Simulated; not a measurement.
# Sb (Fm-3m): notebook, part 2 of 2

Earlier steps stand in the parts before.

### 5 Relaxation of cell and atoms, RPBE+D3(BJ)

input.yaml reads:

```yaml
crystal:
  lattice:
    - [0.0, 2.3712425216, 2.3712425216]
    - [2.3712425216, 0.0, 2.3712425216]
    - [2.3712425216, 2.3712425216, 0.0]
  atoms:
    - { symbol: Sb, position: [0.0, 0.0, 0.0] }
hamiltonian:
  xc: rpbe
  pseudopotentials: { kind: paw }
  dispersion: d3bj
kpoints:
  mp_grid: { grid: [10, 10, 10] }
scf:
  occupations: { method: fermi_dirac, width: 0.05 }
output:
  forces: true
  stress: true
  eigenvalues: true
relax:
  f_tol: 0.01
  max_steps: 40
  cell: { stress_tol: 0.05 }
```

Potentials or basis: built-in PAW.

Launch:

```bash
dft run input.yaml --threads 2 --pin off --max-ram 5632MiB --backend cpu --events-out ev --progress --plain --runs-dir out
```

The log of the run:

```text
Warning: RAYON_NUM_THREADS=2 ignored (pool sized by the plan → 2); use --threads N
Engine: dft, x86_64-unknown-linux-gnu
Pseudopotentials: kind: paw
Pseudopotential: Sb, paw, valence charge 15, recommended cutoff 420 eV (normal), Sb.paw
Functional definition: RPBE
  parameter kappa = 0.804
  parameter beta = 0.06672455060314922
  exchange = rpbe_x(kappa = kappa, mu = beta*pi^2/3)
  correlation = pbe_c(beta = beta)
Crystal: 1 atoms, lattice volume = 26.666 Å³
Basis set: ecut = 420 eV, 531 PW (Γ), exchange–correlation on 48×48×48 points (8 copies of the dense FFT grid, shifted against one another)
Bands: 12, of which v1, the nominal top of the filled ones, is band 8 counted from 1 (7 counted from 0)
Symmetry: 48 space group operations
Space group: Fm-3m (ITA 225), of the structure as read, at distance tolerance 3.0e-5 Å
k-points: 47 of 1000
Non-local potential: Sb, projectors of the file, l = 0: 2, l = 1: 2, l = 2: 2, l = 3: 2
PAW form: soft (Blöchl's): semilocal exchange-correlation on the pseudo side does not see the compensation charge
PAW frozen core: Sb, regenerated for the run's functional, and the local potential with it (the file was generated under x = pbe(κ = 0.804, μ = 0.2195149727645171), c = pbe(β = 0.06672455060314922))
PAW one-centre angular grid: Sb, 590 points (default); XC on 64 Gauss nodes
Initial density: superposition of atomic densities (neutral atoms: chi_scale 0, normalization atom), corrected by the library's trained network
Initial wavefunctions: pseudopotential atomic-orbital guess
Functional: x = rpbe, c = pbe(β = 0.06672455060314922)
SCF iter   1: F=—  HF=-6495.329325 eV  |F-HF|=—  |Δ(HF+E_count)|=         —  Δρ=2.78e-3  dr2=9.87e-4  ethr=1.77e-3  ⟨swp⟩=5.9  Hψ=3327  notcnv=0
preconditioner: auto → none  [metal: Δε(μ)=0.075 eV  Ē_g=12.596 eV  σ=0.050 eV  W_gap=0.36  n_scr=8 (ndim 8)  ℏωp=16.1 eV  f_vac=0.000  D(μ)=0.88/eV (n_scr^D=8)  sad-step TF]
SCF iter   2: F=—  HF=-6495.328706 eV  |F-HF|=—  |Δ(HF+E_count)|=   6.19e-4  Δρ=1.36e-3  dr2=3.83e-4  ethr=6.58e-6  ⟨swp⟩=2.0  Hψ=1255  notcnv=0  defer=1
SCF iter   3: F=—  HF=-6495.328708 eV  |F-HF|=—  |Δ(HF+E_count)|=   1.73e-6  Δρ=4.64e-4  dr2=3.10e-5  ethr=2.55e-6  ⟨swp⟩=1.0  Hψ=548  notcnv=0  defer=1
SCF iter   4: F=—  HF=-6495.328707 eV  |F-HF|=—  |Δ(HF+E_count)|=   9.10e-7  Δρ=6.67e-5  dr2=1.29e-6  ethr=2.07e-7  ⟨swp⟩=2.6  Hψ=910  notcnv=0  defer=2
SCF iter   5: F=—  HF=-6495.328707 eV  |F-HF|=—  |Δ(HF+E_count)|=   1.62e-8  Δρ=2.87e-5  dr2=2.81e-7  ethr=8.63e-9  ⟨swp⟩=2.0  Hψ=886  notcnv=0  defer=1
SCF iter   6: F=-6495.328707 eV  HF=-6495.328707 eV  |F-HF|=1.97e-8  |Δ(HF+E_count)|=   1.69e-7  Δρ=7.41e-6  dr2=1.59e-8  ethr=6.67e-10  ⟨swp⟩=6.5  Hψ=2441  notcnv=0
SCF 1 converged in 6 iterations: F = -6495.328707 eV  dr2 = 1.59e-8
relax step   1: F+E_penalty+E_count = -6495.32870656 eV  Δ(F+E_penalty+E_count) = +0.000e0 eV  max|allowed force component| = 0.000e0 eV/Å  Δτ_max = 0.0000 Å  P = -21.689 GPa  Ω = 26.666 Å³  (6 SCF iters, dr2 threshold 1.00e-7 eV, accepted)
Crystal: 1 atoms, lattice volume = 22.953 Å³
Basis set: ecut = 420 eV, 459 PW (Γ), exchange–correlation on 48×48×48 points (8 copies of the dense FFT grid, shifted against one another)
Initial density: handed on by an earlier stage of this run
Initial wavefunctions: those handed on with the density
iter 1 solved again at ethr=1.79e-6 eV; its pass at ethr=3.10e-3 eV (dr2=2.69e-4 eV) is discarded
SCF iter   1: F=—  HF=-6495.780981 eV  |F-HF|=—  |Δ(HF+E_count)|=         —  Δρ=1.74e-3  dr2=2.69e-4  ethr=1.79e-6  ⟨swp⟩=2.4  Hψ=5298  notcnv=0
preconditioner: auto → none  [metal: Δε(μ)=0.086 eV  Ē_g=29.385 eV  σ=0.050 eV  W_gap=0.39  n_scr=8 (ndim 8)  ℏωp=30.0 eV  f_vac=0.000  D(μ)=0.58/eV (n_scr^D=0)]
SCF iter   2: F=—  HF=-6495.781232 eV  |F-HF|=—  |Δ(HF+E_count)|=   2.51e-4  Δρ=8.60e-4  dr2=6.50e-5  ethr=1.79e-6  ⟨swp⟩=1.0  Hψ=564  notcnv=0
SCF iter   3: F=—  HF=-6495.781328 eV  |F-HF|=—  |Δ(HF+E_count)|=   9.63e-5  Δρ=2.85e-5  dr2=1.08e-7  ethr=4.33e-7  ⟨swp⟩=2.1  Hψ=654  notcnv=0
[... 24 lines left out ...]
preconditioner: auto → none  [insulator: Δε(μ)=0.324 eV  Ē_g=30.255 eV  σ=0.050 eV  W_gap=0.83  n_scr=8 (ndim 8)  ℏωp=32.2 eV  f_vac=0.000  D(μ)=0.26/eV (n_scr^D=0)  ε∞_Penn≈2.1]
SCF iter   2: F=-6495.954104 eV  HF=-6495.954104 eV  |F-HF|=5.34e-8  |Δ(HF+E_count)|=   6.24e-7  Δρ=1.83e-5  dr2=3.09e-8  ethr=3.12e-10  ⟨swp⟩=3.6  Hψ=2547  notcnv=0
SCF 5 converged in 2 iterations: F = -6495.954104 eV  dr2 = 3.09e-8
relax step   5: F+E_penalty+E_count = -6495.95410415 eV  Δ(F+E_penalty+E_count) = -9.377e-5 eV  max|allowed force component| = 0.000e0 eV/Å  Δτ_max = 0.0000 Å  P = -0.013 GPa  Ω = 19.945 Å³  energy of the carried Pulay correction = +1.888e-3 eV  (2 SCF iters, dr2 threshold 1.00e-7 eV, accepted)
Initial wavefunctions: pseudopotential atomic-orbital guess (no wavefunctions were taken with the density)
iter 1 solved again at ethr=5.11e-8 eV; its pass at ethr=3.10e-3 eV (dr2=7.67e-6 eV) is discarded
SCF iter   1: F=—  HF=-6495.952388 eV  |F-HF|=—  |Δ(HF+E_count)|=         —  Δρ=2.70e-4  dr2=1.51e-6  ethr=5.11e-8  ⟨swp⟩=2.9  Hψ=4546  notcnv=0
preconditioner: auto → none  [insulator: Δε(μ)=0.324 eV  Ē_g=30.256 eV  σ=0.050 eV  W_gap=0.83  n_scr=8 (ndim 8)  ℏωp=32.2 eV  f_vac=0.000  D(μ)=0.26/eV (n_scr^D=0)  ε∞_Penn≈2.1]
SCF iter   2: F=—  HF=-6495.952392 eV  |F-HF|=—  |Δ(HF+E_count)|=   3.61e-6  Δρ=1.35e-4  dr2=3.65e-7  ethr=1.01e-8  ⟨swp⟩=2.0  Hψ=671  notcnv=0
SCF iter   3: F=—  HF=-6495.952394 eV  |F-HF|=—  |Δ(HF+E_count)|=   1.91e-6  Δρ=8.80e-6  dr2=4.64e-9  ethr=2.43e-9  ⟨swp⟩=3.0  Hψ=920  notcnv=0
SCF iter   4: F=—  HF=-6495.952394 eV  |F-HF|=—  |Δ(HF+E_count)|=   5.84e-9  Δρ=1.41e-6  dr2=4.25e-10  ethr=3.09e-11  ⟨swp⟩=2.0  Hψ=906  notcnv=0
SCF iter   5: F=-6495.952394 eV  HF=-6495.952394 eV  |F-HF|=1.82e-12  |Δ(HF+E_count)|=  2.18e-10  Δρ=9.17e-8  dr2=1.26e-12  ethr=1.00e-12  ⟨swp⟩=4.0  Hψ=2452  notcnv=0
SCF 6 converged in 5 iterations: F = -6495.952394 eV  dr2 = 1.26e-12
relax step   6: F+E_penalty+E_count = -6495.95239389 eV  Δ(F+E_penalty+E_count) = +1.710e-3 eV  max|allowed force component| = 0.000e0 eV/Å  Δτ_max = 0.0000 Å  P = -0.037 GPa  Ω = 19.945 Å³  stress off target by 3.74e-2 GPa  SCF on the basis re-selected at this cell (its energy is not comparable with the rows above)  (5 SCF iters)
basis re-selected at this cell: Δ(F+E_penalty+E_count) = +1.710e-3 eV, ΔP = -0.024 GPa vs the last step (what re-selecting the basis moved, of the pressure what is left beyond the Pulay correction that the steps carried, after the strain that the cell walked since its last selection, with what the two solves' SCF thresholds leave and, on support functions, any second-order correction that the steps lacked; it is no measure of the basis error at this ecutwfc). This SCF's stress stands 3.74e-2 GPa from its target on what of the cell is left free (relax.cell.stress_tol is 5.00e-2 GPa) and its largest allowed force component is 0.00e0 eV/Å (relax.f_tol is 1.00e-2 eV/Å): within both
SCF converged after 5 iterations
Free energy (F): -6495.952394 eV
Harris-Foulkes:  -6495.952394 eV  (|F-HF|=1.82e-12)
Internal energy: -6495.950076 eV  (E = F + TS)
E sigma→0 (E₀):  -6495.951235 eV
Entropy (-TS):   -0.002318 eV (-2.318 meV/atom)
Fermi energy:    17.351837 eV
--- Per-component energies (eV) ---
  E_band       = -66.654692
  E_kinetic    = 212.484718
  E_local      = -1184.602529  (includes V_loc(G=0)·N_el)
  E_nonlocal   = 362.562343
  E_hartree    = 568.441205
  E_xc         = -141.311778
  E_vxc        = -99.799306  (∫ρ·V_xc dr)
  E_paw        = -4584.348099  (= ΣΔE_a)
  E_vpaw       = -494.182281  (= ΣTr[D̂ρ^β])
  E_aug_tail   = -0.000001  (compensation charges beyond the density's cutoff)
  E_ewald      = -1725.316036
  E_disp       = -3.850078  (pairwise vdW)
  E_core_change = -0.009821  (= ΣΔE_core)
  E_smearing   = -0.002318  (= −TS)
  E_closure    = 0.000000  (closes the sum)
  Σ components = -6495.952394   (vs F -6495.952394, Δ=0.00e0)
--- Forces (eV/Å), atoms counted from 1 ---
  atom   1  Sb    -0.00000000     0.00000000    -0.00000000
  max |Σ_I F_I| component: 1.15e-31 eV/Å
--- Stress (GPa, compression-positive) ---
       -0.037357       0.000000       0.000000
        0.000000      -0.037357       0.000000
        0.000000       0.000000      -0.037357
  P = ⅓ Tr σ = -0.0374 GPa (-0.374 kbar)
--- Band table (eV; the first three rows and the last of 47) ---
  k-point 0: bands = ["-12.3076", "-12.3076", "-12.3076", "-12.1954", "-12.1954", "1.6545", "25.1933", "25.1933", "25.1933", "27.2417", "29.3073", "29.3073"]
  k-point 1: bands = ["-12.3066", "-12.2966", "-12.2966", "-12.1953", "-12.1953", "1.9140", "22.5540", "24.7496", "24.7496", "26.8086", "30.0494", "30.0494"]
  k-point 2: bands = ["-12.3045", "-12.2794", "-12.2794", "-12.1829", "-12.1829", "2.6947", "18.5456", "23.9420", "23.9420", "26.6812", "30.4567", "30.4567"]
  k-point 46: bands = ["-12.3069", "-12.2889", "-12.1938", "-12.1452", "-12.0621", "10.4751", "12.1107", "13.9067", "15.0832", "27.7087", "27.8216", "31.8698"]
--- Relaxed structure (5 steps of the walk, 5 accepted, 1 SCFs on fresh bases) ---
  F+E_penalty+E_count = -6495.95239389 eV   max|allowed force component| = 0.000e0 eV/Å   (the final SCF, on the basis selected at the relaxed cell)
  cell:  # Å, volume = 19.9446 Å³
    - [2.5667284463867515e-33, 2.1524444061393853, 2.1524444061393853]
    - [2.1524444061393853, 2.0765164068040334e-35, 2.1524444061393853]
    - [2.1524444061393853, 2.1524444061393853, 9.601591674487627e-34]
  atoms:
    - { symbol: Sb, position: [0.0, 0.0, 0.0] }
```

It took 3.5 s on 2 threads of Intel Xeon Platinum 8259CL at 2.50GHz (Skylake/Cascade Lake), shared host; peak memory 0.37 GiB.

What came out:

```yaml
Free_energy: -6495.9524 eV
Relaxed_volume: 19.94 Å³/atom
Relaxed_cell: a = 3.044 Å, b = 3.044 Å, c = 3.044 Å, α = 60.00°, β = 60.00°, γ = 60.00°
Space_group_after_relaxing_to_0.05_Å: Fm-3m (No. 225)
Energy_gained_by_relaxing: 623.7 meV/atom
Ionic_steps: 6
Pressure_after_relaxing: 0.0 GPa
Band_gap_on_the_k_mesh: none (metal or under the smearing width)
```

Step by step:
| step | energy change (eV) | largest force (eV/Å) | volume (Å³) |
| --- | --- | --- | --- |
| 1 | 0.0000 | 0.0000 | 26.67 |
| 2 | -0.4526 | 0.0000 | 22.95 |
| 3 | -0.6225 | 0.0000 | 19.60 |
| 4 | -0.6253 | 0.0000 | 20.00 |
| 5 | -0.6254 | 0.0000 | 19.94 |
| 6 | -0.6237 | 0.0000 | 19.94 |

Final structure:
```
Sb
1.0
     0.00000    2.15244    2.15244
     2.15244    0.00000    2.15244
     2.15244    2.15244    0.00000
Sb
1
Direct
  0.00000 0.00000 0.00000
```

Levels at points of the mesh, in eV from the Fermi level:
```
             k point  band 5  band 6  band 7  band 8  band 9  band 10
  (0.00, 0.00, 0.00)  -29.55  -15.70    7.84    7.84    7.84     9.89
 (0.00, 0.00, -0.50)  -29.44   -9.97   -8.01    5.28    5.28     9.34
(0.00, -0.50, -0.50)  -29.41   -7.37   -6.76    0.42    0.42     4.57
```

Caveat: the volume moved by over 15 %; the plane-wave basis is chosen anew once the cell has moved, so the energies of steps on either side of that aren't comparable; pairwise dispersion overbinds metals, which lowers pressure and volume; the PAW data sets come from PBE, with cores solved anew for the run's functional, which leaves a small shift of forces and pressure. The run has no spin-orbit coupling, so splittings on Sb are missing.

### 6 Relaxation of cell and atoms, RPBE+D4

input.yaml: that of step 5 with these lines changed.

```diff
@@ -10,3 +10,3 @@
   pseudopotentials: { kind: paw }
-  dispersion: d3bj
+  dispersion: d4
 kpoints:
```

Potentials or basis: built-in PAW.

Launch:

```bash
dft run input.yaml --threads 2 --pin off --max-ram 5632MiB --backend cpu --events-out ev --progress --plain --runs-dir out
```

The log of the run:

```text
Warning: RAYON_NUM_THREADS=2 ignored (pool sized by the plan → 2); use --threads N
[... 8 set-up lines as earlier in the session ...]
Crystal: 1 atoms, lattice volume = 26.666 Å³
Basis set: ecut = 420 eV, 531 PW (Γ), exchange–correlation on 48×48×48 points (8 copies of the dense FFT grid, shifted against one another)
Bands: 12, of which v1, the nominal top of the filled ones, is band 8 counted from 1 (7 counted from 0)
[... 2 set-up lines as earlier in the session ...]
k-points: 47 of 1000
[... 7 set-up lines as earlier in the session ...]
SCF iter   1: F=—  HF=-6493.908348 eV  |F-HF|=—  |Δ(HF+E_count)|=         —  Δρ=2.78e-3  dr2=9.87e-4  ethr=1.77e-3  ⟨swp⟩=5.9  Hψ=3327  notcnv=0
preconditioner: auto → none  [metal: Δε(μ)=0.075 eV  Ē_g=12.596 eV  σ=0.050 eV  W_gap=0.36  n_scr=8 (ndim 8)  ℏωp=16.1 eV  f_vac=0.000  D(μ)=0.88/eV (n_scr^D=8)  sad-step TF]
[... 50 lines left out ...]
--- Per-component energies (eV) ---
  E_band       = -131.158104
  E_kinetic    = 206.950497
  E_local      = -1389.298989  (includes V_loc(G=0)·N_el)
  E_nonlocal   = 361.169359
  E_hartree    = 639.669953
  E_xc         = -138.970123
  E_vxc        = -96.556380  (∫ρ·V_xc dr)
  E_paw        = -4583.417825  (= ΣΔE_a)
  E_vpaw       = -492.762375  (= ΣTr[D̂ρ^β])
  E_aug_tail   = -0.000001  (compensation charges beyond the density's cutoff)
  E_ewald      = -1588.883597
  E_disp       = -1.119986  (pairwise vdW)
  E_core_change = -0.009821  (= ΣΔE_core)
  E_smearing   = -0.006622  (= −TS)
  E_closure    = 0.000000  (closes the sum)
  Σ components = -6493.917156   (vs F -6493.917156, Δ=0.00e0)
--- Forces (eV/Å), atoms counted from 1 ---
  atom   1  Sb    -0.00000000     0.00000000    -0.00000000
  max |Σ_I F_I| component: 1.40e-31 eV/Å
--- Stress (GPa, compression-positive) ---
        0.001952       0.000000       0.000000
        0.000000       0.001952       0.000000
        0.000000      -0.000000       0.001952
  P = ⅓ Tr σ = 0.0020 GPa (0.020 kbar)
--- Band table (eV; the first three rows and the last of 47) ---
  k-point 0: bands = ["-16.7615", "-16.7615", "-16.7615", "-16.7159", "-16.7159", "-0.6852", "18.4151", "18.4151", "18.4151", "22.7830", "23.3481", "23.3481"]
  k-point 1: bands = ["-16.7604", "-16.7567", "-16.7567", "-16.7156", "-16.7156", "-0.4766", "16.5733", "18.1373", "18.1373", "21.7842", "23.8307", "23.8307"]
  k-point 2: bands = ["-16.7578", "-16.7495", "-16.7495", "-16.7094", "-16.7094", "0.1462", "13.4271", "17.5709", "17.5709", "21.3202", "24.1823", "24.1823"]
  k-point 46: bands = ["-16.7567", "-16.7488", "-16.7092", "-16.6921", "-16.6550", "5.4325", "8.6410", "10.0709", "11.1432", "21.4771", "22.1210", "25.8504"]
--- Relaxed structure (4 steps of the walk, 4 accepted, 1 SCFs on fresh bases) ---
  F+E_penalty+E_count = -6493.91715599 eV   max|allowed force component| = 0.000e0 eV/Å   (the final SCF, on the basis selected at the relaxed cell)
  cell:  # Å, volume = 25.5362 Å³
    - [-1.3247967285528534e-33, 2.3372680392198544, 2.3372680392198544]
    - [2.3372680392198544, -1.0763973419491933e-33, 2.3372680392198544]
    - [2.3372680392198544, 2.3372680392198544, -1.9235029424180852e-33]
  atoms:
    - { symbol: Sb, position: [0.0, 0.0, 0.0] }
```

Run time: 3.2 s. Hardware: 2 threads of Intel Xeon Platinum 8259CL at 2.50GHz (Skylake/Cascade Lake), shared host; peak memory 0.36 GiB.

What came out:

| Quantity | Value |
| --- | --- |
| Free energy | -6493.9172 eV |
| Relaxed volume | 25.54 Å³/atom |
| Relaxed cell | a = 3.305 Å, b = 3.305 Å, c = 3.305 Å, α = 60.00°, β = 60.00°, γ = 60.00° |
| Space group after relaxing (to 0.05 Å) | Fm-3m (No. 225) |
| Energy gained by relaxing | 9.4 meV/atom |
| Ionic steps | 5 |
| Pressure after relaxing | 0.0 GPa |
| Band gap on the k mesh | none (metal or under the smearing width) |

Step by step:
| step | energy change (eV) | largest force (eV/Å) | volume (Å³) |
| --- | --- | --- | --- |
| 1 | 0.0000 | 0.0000 | 26.67 |
| 2 | -0.0089 | 0.0000 | 25.20 |
| 3 | -0.0097 | 0.0000 | 25.57 |
| 4 | -0.0097 | 0.0000 | 25.54 |
| 5 | -0.0094 | 0.0000 | 25.54 |

Final structure:
```
Sb
1.0
     0.00000    2.33727    2.33727
     2.33727    0.00000    2.33727
     2.33727    2.33727    0.00000
Sb
1
Direct
  0.00000 0.00000 0.00000
```

Levels at points of the mesh, in eV from the Fermi level:
```tsv
k point	band 5	band 6	band 7	band 8	band 9	band 10
(0.00, 0.00, 0.00)	-29.35	-13.32	5.78	5.78	5.78	10.15
(0.00, 0.00, -0.50)	-29.30	-9.23	-6.15	3.94	3.94	8.75
(0.00, -0.50, -0.50)	-29.29	-7.45	-5.20	0.42	0.42	4.23
```

Caveat: the plane-wave basis is chosen anew once the cell has moved, so the energies of steps on either side of that aren't comparable; pairwise dispersion overbinds metals, which lowers pressure and volume; the PAW data sets come from PBE, with cores solved anew for the run's functional, which leaves a small shift of forces and pressure. The run has no spin-orbit coupling, so splittings on Sb are missing.

### 7 The runs side by side

```tsv
level	gap on the mesh (eV)	pressure (GPa)	relaxed volume (Å³/atom)
PBE+D4	none	0.0	26.11
PBEsol+D3(BJ)	none	0.0	24.82
PBEsol+D4	none	0.0	25.33
RPBE+D3(BJ)	none	0.0	19.94
RPBE+D4	none	0.0	25.54
```

Alike in all rows: task relaxation of cell and atoms; potentials or basis built-in PAW; no spin polarisation; cell relaxed; k mesh 10 × 10 × 10; cutoff (eV) 420; smearing fermi-dirac 0.05 eV.

Caveats: the plane-wave basis is chosen anew once the cell has moved, so the energies of steps on either side of that aren't comparable; pairwise dispersion overbinds metals, which lowers pressure and volume; the PAW data sets come from PBE, with cores solved anew for the run's functional, which leaves a small shift of forces and pressure (some runs); the volume moved by over 15 % (some runs).

Total energies depend on the potentials used, so only differences within one code and one set of settings carry meaning.
